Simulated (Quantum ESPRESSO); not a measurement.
Crystal: AlAs.

```
As Al
1.0
     0.00000    2.83040    2.83040
     2.83040    0.00000    2.83040
     2.83040    2.83040    0.00000
As Al
1 1
Direct
  0.75000 0.75000 0.75000
  0.00000 0.00000 0.00000
```

Base run:

* Program: Quantum ESPRESSO 7.5
* Functional: EV93
* Potentials or basis: PseudoDojo 0.4.1 SR PBE standard
* Cutoff: 1143 eV
* Density cutoff: 4572 eV
* k mesh: 8 × 8 × 8
* Occupations: fermi-dirac, width 0.05 eV
* Spin: no spin polarisation

Its results: band gap on the k mesh 2.29 eV, indirect (least direct gap 2.68 eV); pressure 12.2 GPa.

The run is repeated on the same cell with these changes: functional from EV93 to B86bPBE. What comes out?

Band gap on the k mesh 1.47 eV, indirect (least direct gap 2.06 eV); pressure 2.9 GPa.

Caveats: the potentials were made for another functional, which shifts forces and pressure; the potentials were made for a functional far from this one (some runs).

Wall times with 2 atoms in the input: B86bPBE band structure, 60 s; EV93 band structure, 63 s. They ran on one thread of Arm Neoverse V2. The times give a sense of scale, and aren't a controlled comparison. The hosts were shared with other jobs, which can slow a run.
